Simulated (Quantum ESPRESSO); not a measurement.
TaVN2:

```
Ta V N
1.0
     3.04987    0.00000    0.00000
     0.00000    3.04987    0.00000
     0.00000    0.00000    4.29606
Ta V N
1 1 2
Direct
  0.99986 0.97620 0.00191
  0.49848 0.49410 0.49255
  0.49236 0.50189 0.00492
  0.00716 0.00028 0.49003
```

The cell comes from a database or a generator and needn't be the stable form of this composition.

The cell isn't the ideal one: atoms moved at random, drawn with an rms of 0.05 Å.

Below is the output of Quantum ESPRESSO 7.5 for this cell. Logs are shortened: lines on timing, memory, paths and dates and some standing lists are left out, and cuts for length are marked.

```text
This program is part of the open-source Quantum ESPRESSO suite
     for quantum simulation of materials; please cite
         "P. Giannozzi et al., J. Phys.:Condens. Matter 21 395502 (2009);
         "P. Giannozzi et al., J. Phys.:Condens. Matter 29 465901 (2017);
         "P. Giannozzi et al., J. Chem. Phys. 152 154105 (2020);
     in publications or presentations arising from this work. More details at

     K-points division:     npool     =       2
     Subspace diagonalization in iterative solution of the eigenvalue problem:
     a serial algorithm will be used

     G-vector sticks info
     --------------------
     sticks:   dense  smooth     PW     G-vecs:    dense   smooth      PW
     Sum        1185     593    177                43167    15319    2557

     Using Slab Decomposition

     bravais-lattice index     =            0
     lattice parameter (alat)  =       5.7634  a.u.
     unit-cell volume          =     269.6677 (a.u.)^3
     number of atoms/cell      =            4
     number of atomic types    =            3
     number of electrons       =        36.00
     number of Kohn-Sham states=           29
     kinetic-energy cutoff     =      56.0000  Ry
     charge density cutoff     =     448.0000  Ry
     scf convergence threshold =      8.0E-10
     mixing beta               =       0.3000
     number of iterations used =            8  plain     mixing
     Exchange-correlation= SLA  PW   PSX  PSC
                           (   1   4  10   8   0   0   0)

     celldm(1)=   5.763413  celldm(2)=   0.000000  celldm(3)=   0.000000
     celldm(4)=   0.000000  celldm(5)=   0.000000  celldm(6)=   0.000000

     crystal axes: (cart. coord. in units of alat)
               a(1) = (   1.000000   0.000000   0.000000 )
               a(2) = (   0.000000   1.000000   0.000000 )
               a(3) = (   0.000000   0.000000   1.408606 )

[... 49 lines left out ...]
     N                 5.00    14.00700     N ( 1.00)

     Starting magnetic structure
     atomic species   magnetization
     Ta              0.000
     V               0.154
     N               0.000

     No symmetry found

   Cartesian axes

     site n.     atom                  positions (alat units)
         1        Ta     tau(   1) = (  -0.0001430  -0.0238030   0.0026848  )
         2        V      tau(   2) = (   0.4984790   0.4940960   0.6938034  )
         3        N      tau(   3) = (   0.4923570   0.5018910   0.0069289  )
         4        N      tau(   4) = (   0.0071610   0.0002770   0.6902622  )

     number of k points=   244  Fermi-Dirac smearing, width (Ry)=  0.0037

     Number of k-points >= 100: set verbosity='high' to print them.

     Dense  grid:    43167 G-vectors     FFT dimensions: (  40,  40,  60)

     Smooth grid:    15319 G-vectors     FFT dimensions: (  27,  27,  40)

     Check: negative core charge=   -0.000002
     Generating pointlists ...
     new r_m :   0.2821 (alat units)  1.6256 (a.u.) for type    1
     new r_m :   0.2834 (alat units)  1.6332 (a.u.) for type    2
     new r_m :   0.2821 (alat units)  1.6256 (a.u.) for type    3

     Initial potential from superposition of free atoms

     starting charge      35.9978, renormalised to      36.0000

     negative rho (up, down):  4.657E-02 4.658E-02
     Starting wfcs are   31 randomized atomic wfcs

     Self-consistent Calculation

     iteration #  1     ecut=    56.00 Ry     beta= 0.30
     Davidson diagonalization with overlap
     ethr =  1.00E-02,  avg # of iterations =  3.5

     negative rho (up, down):  4.716E-02 4.748E-02
[... 187 lines left out ...]
     iteration # 17     ecut=    56.00 Ry     beta= 0.30
     Davidson diagonalization with overlap
     ethr =  2.87E-12,  avg # of iterations =  2.0

     negative rho (up, down):  4.912E-02 5.001E-02

     Magnetic moment per site  (integrated on atomic sphere of radius R)
     atom   1 (R=0.282)  charge=  8.3976  magn= -0.0221
     atom   2 (R=0.283)  charge= 10.1371  magn=  0.7180
     atom   3 (R=0.282)  charge=  4.6617  magn=  0.0140
     atom   4 (R=0.282)  charge=  4.5798  magn=  0.0163

     End of self-consistent calculation

     Number of k-points >= 100: set verbosity='high' to print the bands.

     the Fermi energy is    19.3483 ev

!    total energy              =    -327.24208666 Ry
     estimated scf accuracy    <          1.7E-10 Ry
     smearing contrib. (-TS)   =      -0.00163986 Ry
     internal energy E=F+TS    =    -327.24044680 Ry

     The total energy is F=E-TS. E is the sum of the following terms:
     one-electron contribution =     -48.46555774 Ry
     hartree contribution      =      46.72593372 Ry
     xc contribution           =     -72.35308202 Ry
     ewald contribution        =    -253.14774077 Ry

     total magnetization       =     0.89 Bohr mag/cell
     absolute magnetization    =     1.01 Bohr mag/cell

     convergence has been achieved in  17 iterations

     negative rho (up, down):  4.912E-02 5.001E-02

     Forces acting on atoms (cartesian axes, Ry/au):

     atom    1 type  1   force =    -0.00991346    0.03652339   -0.01829936
     atom    2 type  2   force =     0.00471220    0.00298192    0.01533485
     atom    3 type  3   force =     0.01205363   -0.03486596   -0.01903802
     atom    4 type  3   force =    -0.00685236   -0.00463936    0.02200253

     Total force =     0.065645     Total SCF correction =     0.000020

     Computing stress (Cartesian axis) and pressure

     negative rho (up, down):  4.912E-02 5.001E-02
          total   stress  (Ry/bohr**3)                   (kbar)     P=      -99.19
  -0.00063672  -0.00002455   0.00000004          -93.67       -3.61        0.01
  -0.00002455  -0.00065586   0.00000463           -3.61      -96.48        0.68
   0.00000004   0.00000463  -0.00073035            0.01        0.68     -107.44

=------------------------------------------------------------------------------=
   JOB DONE.
=------------------------------------------------------------------------------=
```

Problem. What input gives this log?

Solution. Single point with PBEsol, collinear spin, ferromagnetic start. The files as run (others can give the same):

pw.in
```
&CONTROL
  calculation = 'scf'
  prefix = 'pwscf'
  outdir = './tmp'
  pseudo_dir = './pseudo'
  tprnfor = .true.
  tstress = .true.
  disk_io = 'nowf'
/
&SYSTEM
  ibrav = 0
  nat = 4
  ntyp = 3
  ecutwfc = 56
  ecutrho = 448
  nbnd = 29
  occupations = 'smearing'
  smearing = 'fd'
  degauss = 0.00367493
  nspin = 2
  starting_magnetization(1) = 0
  starting_magnetization(2) = 0.1538
  starting_magnetization(3) = 0
/
&ELECTRONS
  conv_thr = 8d-10
  electron_maxstep = 120
  mixing_beta = 0.3
/
ATOMIC_SPECIES
Ta   180.9479 ta_pbesol_v1.uspp.F.UPF
V     50.9415 v_pbesol_v1.4.uspp.F.UPF
N     14.0070 n_pbesol_v1.2.uspp.F.UPF
CELL_PARAMETERS angstrom
   3.0498670000    0.0000000000    0.0000000000
   0.0000000000    3.0498670000    0.0000000000
   0.0000000000    0.0000000000    4.2960620000
ATOMIC_POSITIONS crystal
Ta    -0.0001430000   -0.0238030000    0.0019060000
V      0.4984790000    0.4940960000    0.4925460000
N      0.4923570000    0.5018910000    0.0049190000
N      0.0071610000    0.0002770000    0.4900320000
K_POINTS automatic
9 9 6 0 0 0
```

Potentials or basis: GBRV 1.5 PBEsol.
Run with:
```bash
$ OMP_NUM_THREADS=1 mpirun -n 2 pw.x -nk 2 -in pw.in > pw.out
```

Run time: the PBEsol single point behind this (4 atoms in its input) took 4.5 min of wall time on 2 MPI ranks of Arm Neoverse V2. The host was shared, so the time is rough.
